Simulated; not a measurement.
Input and command of a calculation (plane waves; scalar-relativistic PAW potentials unless the input names others):

```yaml
crystal:
  lattice:
    - [-3.2761977589, 0.0, 0.0]
    - [-1.6380988795, -2.837270487, 0.0]
    - [0.0, 0.0, 12.9817695778]
  atoms:
    - { symbol: Mo, position: [0.3333333333, 0.3333333333, 0.2451855562] }
    - { symbol: Mo, position: [0.6666666667, 0.6666666667, 0.7355566686] }
    - { symbol: Se, position: [0.3333333333, 0.3333333333, 0.6065656262] }
    - { symbol: Se, position: [0.6666666667, 0.6666666667, 0.1161945138] }
    - { symbol: Se, position: [0.3333333333, 0.3333333333, 0.864547711] }
    - { symbol: Se, position: [0.6666666667, 0.6666666667, 0.3741765986] }
basis:
  ecutwfc: "50 eV"
kpoints:
  mp_grid: { grid: [9, 9, 2] }
hamiltonian:
  xc: pbe
  dispersion: d3bj
scf:
  occupations: { method: gaussian, width: 0.05 }
  max_iter: 75
output:
  forces: true
  eigenvalues: true
  stress: true
```

```bash
dft run input.yaml --threads 2 --pin off --max-ram 5120MiB --backend cpu --events-out ev --progress --plain --runs-dir out
```

Abridged log:
```
Pseudopotentials: kind: paw
Pseudopotential: Mo, paw, valence charge 14, recommended cutoff 420 eV (normal)
Pseudopotential: Se, paw, valence charge 16, recommended cutoff 420 eV (normal)
Functional definition: PBE
Crystal: 6 atoms, lattice volume = 120.672 Å³
Basis set: ecut = 50 eV, 81 PW (Γ), exchange–correlation on 16×16×60 points (8 copies of the dense FFT grid, shifted against one another)
Bands: 56, of which v1, the nominal top of the filled ones, is band 46 counted from 1 (45 counted from 0)
Symmetry: 12 space group operations
Space group: P-3m1 (ITA 164), of the structure as read, at distance tolerance 4.9e-5 Å
k-points: 24 of 162
Initial density: superposition of atomic densities (neutral atoms: chi_scale 0, normalization atom), corrected by the library's trained network
Initial wavefunctions: pseudopotential atomic-orbital guess
Functional: x = pbe(κ = 0.804, μ = 0.21951497), c = pbe(β = 0.06672455)
SCF iter   1: F=—  HF=-29245.778645 eV  |F-HF|=—  |Δ(HF+E_count)|=         —  Δρ=1.97e0  dr2=3.32e3  ethr=1.77e-3  ⟨swp⟩=1.0  Hψ=2300  notcnv=0
SCF iter   2: F=—  HF=-25680.713446 eV  |F-HF|=—  |Δ(HF+E_count)|=    3.57e3  Δρ=1.74e-1  dr2=7.59e1  ethr=1.77e-3  ⟨swp⟩=6.4  Hψ=6991  notcnv=0  defer=69
SCF iter   3: F=—  HF=-25655.030747 eV  |F-HF|=—  |Δ(HF+E_count)|=    2.57e1  Δρ=4.49e-2  dr2=5.96e0  ethr=1.77e-3  ⟨swp⟩=5.0  Hψ=3456  notcnv=0  defer=89
SCF iter   4: F=—  HF=-25653.679347 eV  |F-HF|=—  |Δ(HF+E_count)|=    1.35e0  Δρ=1.67e-2  dr2=6.88e-1  ethr=1.77e-3  ⟨swp⟩=3.7  Hψ=2448  notcnv=0  defer=77
SCF iter   5: F=—  HF=-25653.481640 eV  |F-HF|=—  |Δ(HF+E_count)|=   1.98e-1  Δρ=5.21e-3  dr2=4.97e-2  ethr=7.48e-4  ⟨swp⟩=2.0  Hψ=1701  notcnv=0  defer=78
SCF iter   6: F=—  HF=-25653.461848 eV  |F-HF|=—  |Δ(HF+E_count)|=   1.98e-2  Δρ=1.68e-3  dr2=5.83e-3  ethr=5.40e-5  ⟨swp⟩=2.0  Hψ=1387  notcnv=0  defer=78
SCF iter   7: F=—  HF=-25653.459533 eV  |F-HF|=—  |Δ(HF+E_count)|=   2.32e-3  Δρ=4.95e-4  dr2=6.19e-4  ethr=6.34e-6  ⟨swp⟩=2.0  Hψ=1468  notcnv=0  defer=78
SCF iter   8: F=—  HF=-25653.459368 eV  |F-HF|=—  |Δ(HF+E_count)|=   1.65e-4  Δρ=2.04e-4  dr2=1.08e-4  ethr=6.72e-7  ⟨swp⟩=2.0  Hψ=1570  notcnv=0  defer=78
SCF iter   9: F=—  HF=-25653.459330 eV  |F-HF|=—  |Δ(HF+E_count)|=   3.81e-5  Δρ=6.51e-5  dr2=1.64e-5  ethr=1.17e-7  ⟨swp⟩=2.0  Hψ=1564  notcnv=0  defer=78
SCF iter  10: F=—  HF=-25653.403532 eV  |F-HF|=—  |Δ(HF+E_count)|=   5.58e-2  Δρ=3.48e-5  dr2=2.60e-6  ethr=1.78e-8  ⟨swp⟩=3.0  Hψ=2565  notcnv=0  defer=78
SCF iter  11: F=—  HF=-25653.403532 eV  |F-HF|=—  |Δ(HF+E_count)|=   2.39e-7  Δρ=1.24e-5  dr2=5.65e-7  ethr=2.83e-9  ⟨swp⟩=1.2  Hψ=1286  notcnv=0  defer=78
SCF iter  12: F=-25653.403532 eV  HF=-25653.403532 eV  |F-HF|=2.11e-8  |Δ(HF+E_count)|=   7.25e-8  Δρ=3.08e-6  dr2=2.93e-8  ethr=1.09e-10  ⟨swp⟩=14.0  Hψ=6741  notcnv=0
SCF 1 converged in 12 iterations: F = -25653.403532 eV  dr2 = 2.93e-8
SCF converged after 12 iterations
Free energy (F): -25653.403532 eV
Harris-Foulkes:  -25653.403532 eV  (|F-HF|=2.11e-8)
Internal energy: -25653.394400 eV  (E = F + TS)
E sigma→0 (E₀):  -25653.398966 eV
Entropy (-TS):   -0.009132 eV (-1.522 meV/atom)
Fermi energy:    21.597792 eV
  E_disp       = -2.822284  (pairwise vdW)
--- Forces (eV/Å), atoms counted from 1 ---
  atom   1  Mo     0.00000000     0.00000000    -0.41973205
  atom   2  Mo     0.00000000     0.00000000     0.41973205
  atom   3  Se     0.00000000     0.00000000    12.71544848
  atom   4  Se     0.00000000     0.00000000    19.80820089
  atom   5  Se     0.00000000     0.00000000   -19.80820089
  atom   6  Se     0.00000000     0.00000000   -12.71544848
--- Stress (GPa, compression-positive) ---
    -9325.114831       0.000000       0.000000
        0.000000   -9325.114831       0.000000
        0.000000       0.000000   -9445.922519
  P = ⅓ Tr σ = -9365.3841 GPa (-93653.841 kbar)
```

Task: What is wrong with this input?

Result: The fault is a cutoff far too low (basis.ecutwfc: 420 → "50 eV", the first being the value of the sound run). Setting it back cures it. The log, from which this was withheld above, says: «Warning: basis.ecutwfc = 50 eV is below the records' recommended 420 eV, and the density's cutoff is lower with it unless basis.ecutrho_ratio is high enough to keep the records' density cutoff: compare with a run at a higher cutoff» The run converged all the same, with an energy at zero smearing 1023.6 eV/atom above the reference's, pressure -9365.38 GPa, largest force 19.808 eV/Å, no gap on the mesh, so convergence alone doesn't show that an input is right. A reference run from the same start on usual settings converged with pressure -0.17 GPa, largest force 0.084 eV/Å, gap on the mesh 0.93 eV.

The run took 0.61 s on 2 threads of Intel(R) Xeon(R) 6975P-C (Granite Rapids), on a shared host, peak memory 0.34 GiB.